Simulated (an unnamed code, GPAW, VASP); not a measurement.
TaWC2: 3 runs at one level of theory

```
W Ta C
1.0
     1.57186    0.90751    5.10162
    -1.57186    0.90751    5.10162
     0.00000   -1.81502    5.10162
W Ta C
1 1 2
Direct
  0.99711 0.98771 0.01505
  0.51833 0.48940 0.48742
  0.25719 0.24463 0.24910
  0.73365 0.75090 0.75644
```

The cell comes from a database or a generator and needn't be the stable form of this composition.

Atoms were shifted at random by some hundredths of an Å from the given cell, which wasn't relaxed again for these runs.

Alike in all runs: task single point; functional PBEsol; k mesh 10 × 10 × 10; occupations fermi-dirac, width 0.05 eV; no spin polarisation; no spin-orbit coupling. Pressure is positive in compression and, in plane waves, holds the error of the finite cutoff.

| program and potentials | plane-wave cutoff (eV) | notes | band gap (eV) | pressure (GPa) | largest force (eV/Å) |
| --- | --- | --- | --- | --- | --- |
| VASP, PBE PAW files C, Ta_pv, W_sv, 520 eV | 520 | potentials made for PBE; 8.25 valence electrons an atom on average | no gap | -9.41 | 0.762 |
| unnamed code, all-electron LAPW, scalar-relativistic | - | - | no gap | -10.30 | 0.757 |
| GPAW, PAW data sets generated for this functional | 800 | 8.75 valence electrons an atom on average | ? | ? | ? |

**Question.** Estimate from the other rows what the run with GPAW, PAW data sets generated for this functional gave.

**Answer.** No band gap; pressure -10.33 GPa; largest force 0.759 eV/Å. The other rows, which needn't bracket it: pressure -10.30 to -9.41; largest force 0.757 to 0.762.

Cost of the runs:

|  | VASP | unnamed code | GPAW |
| --- | --- | --- | --- |
| wall time | - | 11 min | - |
| run on | 1 core | 2 threads | 4 cores (one MPI rank each) |
| processor | Intel Xeon 6975P-C (Granite Rapids) | Arm Neoverse V1 | Arm Neoverse V2 |
| launch command | `mpirun -np 1 vasp_std > vasp.out` | `dft run input.yaml --threads 2 --pin off --max-ram 8192MiB --backend cpu --events-out ev --progress --plain --runs-dir out` | `gpaw-setup -f PBEsol C Ta W; OMP_NUM_THREADS=1 mpirun -n 4 gpaw python run.py` |

Timed once on a shared host, so it is rough. A run may also have computed things that aren't shown. The unnamed code was a development build.
